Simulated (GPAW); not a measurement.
## Ge: relaxation of cell and atoms with PBEsol

Ge:

```
CELL_PARAMETERS angstrom
4.05040 0.00000 0.00000
-2.02520 3.50775 0.00000
0.00000 0.00000 10.99336
ATOMIC_POSITIONS crystal
Ge 0.66667 0.33333 0.41485
Ge 0.33333 0.66667 0.91485
Ge 0.00000 0.00000 0.47745
Ge 0.00000 0.00000 0.97745
```

This isn't the form of Ge at room conditions, which is diamond.

| Property | Result |
| --- | --- |
| Program | GPAW 26.7.0 |
| Task | relaxation of cell and atoms |
| Functional | PBEsol |
| Potentials or basis | PAW data sets generated in the run's folder for this functional |
| Cutoff | 600 eV |
| Basis | pw |
| k mesh | 6 × 6 × 2 |
| Occupations | fermi-dirac, width 0.05 eV |
| Spin | no spin polarisation |
| Maxiter | 150 |
| Optimizer | BFGS |
| Fmax | 0.02 eV/Å |
| Max steps | 60 |
| Convergence | density=1e-05 forces=0.0001 |

```yaml
Relaxed_volume: 19.33 Å³/atom
Relaxed_cell: a = 3.790 Å, b = 3.790 Å, c = 6.218 Å, α = 90.00°, β = 90.00°, γ = 120.00°
Space_group_after_relaxing_to_0.05_Å: P6_3/mmc (No. 194)
Energy_gained_by_relaxing: 430.3 meV/atom
Ionic_steps: 30
Pressure_after_relaxing: 0.0 GPa
Largest_force_after_relaxing: 0.006 eV/Å
Band_gap_on_the_k_mesh: none (metal or under the smearing width)
```

Forces on the atoms (eV/Å):
```
Ge   0.000  0.000  0.006
Ge   0.000  0.000  0.006
Ge   0.000  0.000 -0.006
Ge   0.000  0.000 -0.006
```

The path:
```
step  energy change (eV)  largest force (eV/Å)  pressure (GPa)  volume (Å³)
   1              0.0000                0.1212           -1.43       156.19
   2             -0.0064                0.0988           -1.28       155.61
   3             -0.0277                0.0637           -0.09       151.30
   4             -0.0280                0.0514           -0.15       151.44
   5             -0.0289                0.0214           -0.25       151.42
   6             -0.0303                0.0219           -0.30       150.87
   7             -0.0317                0.0608           -0.24       149.71
   8             -0.0328                0.0778           -0.11       148.33
   9             -0.0341                0.0793            0.05       146.82
  10             -0.0368                0.0743            0.30       144.05
  11             -0.0462                0.0530            0.92       136.09
  12             -0.0591                0.0014            1.62       127.72
  13             -0.1147                0.2522           -0.61       123.33
  14             -0.1813                0.3440           -1.57       118.00
  15             -0.3009                0.2225           -1.66       112.26
  16             -0.4389                0.1008           -1.67       106.85
  17             -0.5977                0.0427           -1.88       101.82
  18             -0.8134                0.1535           -2.01        97.12
  19             -1.0097                0.1557           -1.91        92.73
  20             -1.1229                0.2200           -1.16        88.45
  21             -1.1487                0.3313           -0.11        84.97
  22             -1.1652                0.3213           -0.84        85.73
  23             -1.2511                0.2726           -4.06        87.42
  24             -1.3989                0.2564           -6.18        87.80
  25             -1.4477                0.0111           -6.73        87.74
  26             -1.4880                0.0095           -6.18        86.68
  27             -1.6881                0.0636            0.77        77.14
  28             -1.7118                0.0423            0.14        77.50
  29             -1.7198                0.0485           -0.24        77.60
  30             -1.7214                0.0062            0.05        77.34
```

Final structure:
```xyz
4
Lattice="3.7897 0.0000 0.0000 -1.8949 3.2820 0.0000 0.0000 0.0000 6.2177" Properties=species:S:1:pos:R:3 pbc="T T T"
Ge    1.8949    1.0940    1.9955
Ge    0.0000    2.1880    5.1044
Ge    0.0000    0.0000    3.5523
Ge    0.0000    0.0000    6.6612
```

Levels at points of the mesh, in eV from the Fermi level:
```csv
k point,band 6,band 7,band 8,band 9,band 10,band 11
"(0.00, 0.00, 0.00)",-0.32,0.76,1.33,1.33,2.40,2.92
"(0.00, 0.00, 0.50)",0.39,0.39,0.39,1.39,1.39,3.60
"(0.50, 0.50, 0.00)",-4.24,-2.64,0.88,1.28,1.37,1.71
"(0.50, 0.50, 0.50)",-1.70,-1.63,-1.63,-1.17,-1.17,3.01
```

It took 10 min on 1 thread of Arm Neoverse V1 (shared host), peak memory 0.27 GiB.

Caveat: the real-space grid changes only in steps as the cell moves; the volume moved by over 15 % at a fixed basis, so the end points are rough.
